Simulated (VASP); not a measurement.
Input of a VASP 6.6.1 run:

The input POSCAR:

```
YN
1.0
    0.0000000000      2.6479930000      2.8598324400
    2.6479930000      0.0000000000      2.8598324400
    2.6479930000      2.6479930000      0.0000000000
Y N
1 1
Direct
    0.0000000000      0.0000000000      0.0000000000
    0.7500000000      0.7500000000      0.7500000000
```

The input INCAR.step1:

```
SYSTEM = YN
PREC = Accurate ; ENCUT = 520
ISMEAR = 0 ; SIGMA = 0.05
LREAL = .False. ; LASPH = .True.
NELM = 100 ; NBANDS = 15
GGA = PE ; ALGO = Normal
EDIFF = 1E-4 ; LWAVE = .True.
LCHARG = .False.
```

The input INCAR.step2:

```
SYSTEM = YN
PREC = Accurate ; ENCUT = 520
EDIFF = 1E-7 ; ISMEAR = 0
SIGMA = 0.05 ; LREAL = .False.
LASPH = .True. ; NELM = 100
ALGO = Normal ; ISIF = 2
LWAVE = .False. ; LCHARG = .False.
METAGGA = R2SCAN ; LMIXTAU = .True.
NBANDS = 15 ; ISTART = 1
```

Contents of KPOINTS:

```
Automatic mesh
0
Gamma
  10 10 10
  0 0 0
```

Potentials or basis: VASP PAW PBE potentials, release 64 (Y_sv, N).

The run is started by

```sh
$ cat potpaw_PBE.64/Y_sv/POTCAR potpaw_PBE.64/N/POTCAR > POTCAR
$ cp INCAR.step1 INCAR
$ mpirun -np 1 vasp_std > vasp.out
$ cp INCAR.step2 INCAR
$ mpirun -np 1 vasp_std > vasp.out
```

**Question.** What does it give for the band gap on the k mesh?

**Answer.** 2.17 eV, indirect (least direct gap 2.29 eV).

**Question.** What does it give for the pressure?

**Answer.** -9.5 GPa.

Stress tensor (GPa, compression positive):
```
 -7.96   0.00   0.00
  0.00  -7.96   0.00
  0.00   0.00 -12.63
```

Caveat: the PAW data sets were made with another functional, which shifts forces and pressure a little. A k mesh can miss the band edges.

The r2SCAN single point behind this (2 atoms in its input) took 2.6 min of wall time on one MPI rank of Intel Xeon 6975P-C (Granite Rapids). The host was shared with other jobs, which can slow a run.
